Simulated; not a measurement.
Starting structure of a cell relaxation (symmetry kept):

```
CELL_PARAMETERS angstrom
3.15838 0.00763 -0.00284
-0.21773 6.20683 -0.01888
-0.07888 -2.32102 9.01051
ATOMIC_POSITIONS crystal
Mg 0.23302 0.37163 0.10220
Mg 0.76698 0.62837 0.89780
Mg 0.73299 0.21136 0.35626
Mg 0.26701 0.78864 0.64374
B 0.33772 0.87976 0.16945
B 0.66228 0.12024 0.83055
B 0.69936 0.68148 0.35611
B 0.30064 0.31852 0.64389
O 0.26498 0.69617 0.05367
O 0.73502 0.30383 0.94633
O 0.76754 0.72467 0.50416
O 0.23246 0.27533 0.49584
O 0.74037 0.47679 0.25817
O 0.25963 0.52321 0.74183
O 0.56683 0.86204 0.29959
O 0.43317 0.13796 0.70041
O 0.22535 0.09329 0.18123
O 0.77465 0.90671 0.81877
```

The calculation used DFT PBE, scalar-relativistic, plane waves, PAW.

Settings: cutoff 420 eV, Γ-centred mesh 8×4×4 on the computed 18-atom cell, Gaussian smearing of 0.02 eV; no spin polarisation.

Task: What does it relax to?

Result: The volume goes up by 0.03 Å³/atom to 9.83 Å³/atom, and the energy changes by under 0.1 meV/atom. Final structure:
```cif
data_structure
_symmetry_space_group_name_H-M 'P-1'
_symmetry_Int_Tables_number 2
_cell_length_a 3.1636
_cell_length_b 6.2151
_cell_length_c 9.3136
_cell_angle_alpha 104.663
_cell_angle_beta 90.753
_cell_angle_gamma 91.836
_cell_volume 177.02
loop_
_atom_site_label
_atom_site_type_symbol
_atom_site_symmetry_multiplicity
_atom_site_Wyckoff_symbol
_atom_site_fract_x
_atom_site_fract_y
_atom_site_fract_z
_atom_site_occupancy
Mg1 Mg 2 i 0.23458 0.37164 0.10234 1
Mg2 Mg 2 i 0.73288 0.21145 0.35636 1
B1 B 2 i 0.33889 0.87964 0.16935 1
B2 B 2 i 0.70000 0.68152 0.35614 1
O1 O 2 i 0.26490 0.69608 0.05354 1
O2 O 2 i 0.76656 0.72467 0.50428 1
O3 O 2 i 0.74193 0.47682 0.25831 1
O4 O 2 i 0.56865 0.86185 0.29941 1
O5 O 2 i 0.22842 0.09332 0.18113 1
```

Course of the relaxation (steps run on the plane waves of an earlier cell, and the basis is chosen afresh near the end, so energy and pressure can step there; trial steps that raised the energy were taken back; energies are free energies):

```tsv
step	E − E_final (meV/atom)	largest force component (eV/Å)	P (GPa)	V (Å³/atom)
1	0.1	0.020	0.22	9.81
2	0.1	0.013	0.11	9.82
3	0.1	0.010	-0.02	9.83
4	0.1	0.010	-0.03	9.83
5	0.1	0.036	0.00	9.83
6	0.1	0.005	-0.01	9.83
7	0.1	0.002	0.00	9.83
8	0.0	0.002	0.02	9.83
9	0.0	0.003	0.00	9.83
10	0.0	0.003	0.00	9.83
```

Cost: 1 run of about 9.4 core-minutes, on Arm Neoverse V1 (shared hosts).